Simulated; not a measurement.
Crystal: EuCo2P2.

```
CELL_PARAMETERS angstrom
-1.89076 1.89076 5.43496
1.89076 -1.89076 5.43496
1.89076 1.89076 -5.43496
ATOMIC_POSITIONS crystal
Eu 0.00000 0.00000 0.00000
Co 0.25000 0.75000 0.50000
Co 0.75000 0.25000 0.50000
P 0.35210 0.35210 0.00000
P 0.64790 0.64790 0.00000
```

The cell is a database's computed one.

Base run:

| Item | Value |
| --- | --- |
| Program | unnamed code |
| Functional | BLYP |
| Potentials or basis | built-in PAW |
| Cutoff | 420 eV |
| Density cutoff | 1680 eV |
| k mesh | 10 × 10 × 10 |
| Occupations | fermi-dirac, width 0.05 eV |
| Spin | collinear spin, ferromagnetic start |
| Starting moments | [7.0, 2.0, 2.0, 0.0, 0.0] μB |

Its results: band gap on the k mesh none (metal or under the smearing width); pressure 8.6 GPa; net moment 7.77 μB per cell; site moments Eu +6.69; Co +0.46; P -0.01 μB; largest force 0.761 eV/Å.

Task: The run is repeated on the same cell with these changes: functional from BLYP to r2SCAN; cutoff from 420 eV to 500 eV; density cutoff from 1680 eV to 2000 eV. What comes out?

Result: Band gap on the k mesh none (metal or under the smearing width); pressure -0.4 GPa; net moment 8.17 μB per cell; site moments Eu +6.74; Co +0.64; P -0.02 μB; largest force 0.060 eV/Å.

Caveats: spin-orbit coupling is left out, which moves the levels of the heavy elements; without U or exact exchange the f levels are misplaced, which can close gaps and shift moments and volumes; the PAW data sets come from PBE, with cores solved anew for the run's functional, which leaves a small shift of forces and pressure; the potentials were made for another functional, which shifts forces and pressure (some runs); the magnetic or orbital state may not be the lowest (some runs).

Not every run made on this cell is shown here.

Wall times with 5 atoms in the input: BLYP band structure, 38 s on 2 threads of AMD EPYC 9R14 (Zen 4); r2SCAN band structure, 78 s on 2 threads of Intel Xeon 6975P-C (Granite Rapids). Launch command: `dft run input.yaml --threads 2 --pin off --max-ram 5632MiB --backend cpu --events-out ev --progress --plain --runs-dir out`. The times give a sense of scale, and aren't a controlled comparison. The hosts were shared, so the times are rough. The program was a development build.
